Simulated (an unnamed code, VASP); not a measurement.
MgF2: VASP beside the unnamed code

Contents of INCAR:

```
SYSTEM = MgF2
PREC     = Accurate       ! precision mode
ENCUT    = 520            ! plane-wave cutoff, eV
EDIFF    = 1E-6           ! SCF threshold, eV
ISMEAR   = 0              ! smearing method
SIGMA    = 0.02           ! smearing width, eV
LREAL    = .FALSE.        ! projectors in reciprocal space
LASPH    = .TRUE.         ! aspherical terms in the spheres
NELM     = 60             ! most SCF steps
ALGO     = Fast           ! electronic algorithm
ISIF     = 2              ! what is computed and relaxed
LWAVE    = .FALSE.        ! write WAVECAR
LCHARG   = .FALSE.        ! write CHGCAR
GGA      = PE             ! functional
NBANDS   = 15             ! bands
```

KPOINTS

```
Automatic mesh
0
G
  8 8 8
  0 0 0
```

POSCAR

```
MgF2
1.0
    3.3846433534      0.0000000000      0.0000000000
    0.0000000000      1.4465954621      3.7090752899
    0.0000000000     -1.4465954621      3.7090752899
Mg F
1 2
Direct
    0.5000000000      0.0143357751      0.0143357751
    0.0000000000      0.5177346676      0.5177346676
    0.5000000000      0.3429290573      0.3429290573
```

Input for the unnamed code:

```yaml
crystal:
  lattice:
    - [3.3846433534, 0.0, 0.0]
    - [0.0, 1.4465954621, 3.7090752899]
    - [0.0, -1.4465954621, 3.7090752899]
  atoms:
    - { symbol: Mg, position: [0.5, 0.0143357751, 0.0143357751] }
    - { symbol: F, position: [0.0, 0.5177346676, 0.5177346676] }
    - { symbol: F, position: [0.5, 0.3429290573, 0.3429290573] }
basis:
  ecutwfc: 420
kpoints:
  mp_grid: { grid: [8, 8, 8] }
hamiltonian:
  xc: pbe
scf:
  occupations: { method: gaussian, width: 0.02 }
output:
  forces: true
  stress: true
  eigenvalues: true
```

Alike in both runs: task single point; functional PBE; k mesh 8 × 8 × 8; occupations gaussian, width 0.02 eV; no spin polarisation.

|  | VASP | unnamed code |
| --- | --- | --- |
| version | VASP 6.6.1 | unnamed code |
| potentials or method | VASP PAW PBE potentials, release 64 (Mg, F) | scalar-relativistic, plane waves, PAW |
| plane-wave cutoff (eV) | 520 | 420 |
| valence electrons in the cell | 16 | 24 |

```csv
,VASP,unnamed code,unnamed code less VASP
gap on the k mesh at the Fermi level (eV),4.07,4.13,+0.055
least direct gap on the mesh (eV),4.46,4.51,+0.054
pressure (GPa),4.5,5.2,+0.70
largest component of the traceless stress (GPa),8.18,8.24,+0.053
rms of the force components (eV/Å),1.645,1.641,-0.0036
```

Atom by atom the forces differ by 0.004 eV/Å (rms over components). The two sets of potentials don't hold the same shells in valence.

Caveats: forces of over 1 eV/Å show positions far from the minimum, so gaps and moduli don't describe the material at rest. A k mesh can miss the band edges.

How long it took:

|  | VASP | unnamed code |
| --- | --- | --- |
| wall time | not given | 8.2 s |
| run on | 1 core | 1 thread |
| processor | Intel Xeon Platinum 8488C (Sapphire Rapids) | not recorded |
| launch command | `mpirun -np 1 vasp_std > vasp.out` | `dft run input.yaml --threads 1 --pin off --max-ram 1331MiB --backend cpu --events-out ev --progress --plain --runs-dir out` |

Each run was timed once on a host shared with other jobs, which can slow it. A run may also have computed things that aren't shown. The unnamed code was a development build. These times show the scale of the cost.
